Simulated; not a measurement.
# From the elastic tensor of AlRu at 3 GPa (stress–strain coefficients) to moduli and sound speeds

Level of theory: DFT PBE, scalar-relativistic, plane waves, PAW. Plane waves to 420 eV; Γ-centred k mesh 14×14×14; Fermi-Dirac smearing of 0.15 eV. No spin polarisation.

Symmetry: Pm-3m, No. 221, cubic system. The conventional cell has a = 2.992 Å, b = 2.992 Å, c = 2.992 Å, α = 90.00°, β = 90.00°, γ = 90.00°. Al (site symmetry m-3m) is surrounded by 8 Ru at 2.59 Å. Ru (site symmetry m-3m) is surrounded by 8 Al at 2.59 Å.

In a metal, frequencies and elastic constants depend on the k mesh and the smearing, soft modes and shear constants most.

Relaxed-ion constants (GPa, on the Cartesian axes of the calculation):
```
332.1 155.9 155.9   0.0   0.0   0.0
155.9 332.1 155.9   0.0   0.0   0.0
155.9 155.9 332.1   0.0   0.0   0.0
  0.0   0.0   0.0 130.0   0.0   0.0
  0.0   0.0   0.0   0.0 130.0   0.0
  0.0   0.0   0.0   0.0   0.0 130.0
```

Density 7.941 g/cm³; 2 atoms in 26.78 Å³.

The values that follow are for a polycrystal of randomly turned grains, by Hill's mean where one number stands.

With S = C⁻¹: B_V = (C11+C22+C33+2(C12+C13+C23))/9, G_V = (C11+C22+C33−C12−C13−C23+3(C44+C55+C66))/15, 1/B_R = S11+S22+S33+2(S12+S13+S23), 15/G_R = 4(S11+S22+S33−S12−S13−S23)+3(S44+S55+S66); Hill is their mean. Then v_l = √((B+4G/3)/ρ), v_t = √(G/ρ), v_m = [(2/v_t³+1/v_l³)/3]^(−1/3) and Θ = (ħ/k_B)·v_m·(6π²n/V)^(1/3) for n atoms in the volume V; E = 9BG/(3B+G), ν = (3B−2G)/(2(3B+G)) and A^U = 5G_V/G_R + B_V/B_R − 6.

- Bulk modulus, Voigt / Reuss / Hill: 214.6 / 214.6 / 214.6 GPa
- Shear modulus, Voigt / Reuss / Hill: 113.2 / 109.2 / 111.2 GPa
- Young's modulus: 285 GPa
- Poisson ratio: 0.279
- Pugh ratio B/G: 1.93
- Universal anisotropy index: 0.18
- Longitudinal and transverse sound speeds: 6761 and 3743 m/s
- Debye temperature from the mean sound speed: 523 K

Cost: 1 run of about 0.77 core-minutes, on AMD EPYC 7R13 Processor (Zen 3) (shared hosts).

The cubic cell resists every small homogeneous strain at this pressure, since C44, C11 − C12 and the bulk modulus are all positive; this says nothing about phonons at finite wavevector or about competing phases. The anisotropy is modest, with C44 (130.0 GPa) above the tetragonal shear constant (C11 − C12)/2. The lattice is therefore stiffest along ⟨111⟩, the direction of the Al–Ru contacts, as expected when nearest-neighbour bonds carry most of the load. The high stiffness probably stems from hybridisation of Ru 4d with Al sp states, which fills bonding levels and adds a directional part to the metallic cohesion. C12 exceeds C44 by more than the applied pressure alone would produce in a central-force crystal, which points to a sizeable many-body, electron-gas contribution. The Pugh ratio of 1.93 lies on the side usually associated with ductility, in line with the unusual room-temperature toughness of RuAl among B2 aluminides, but plasticity itself depends on dislocation cores, available slip systems and grain-boundary cohesion, which elastic constants do not determine.
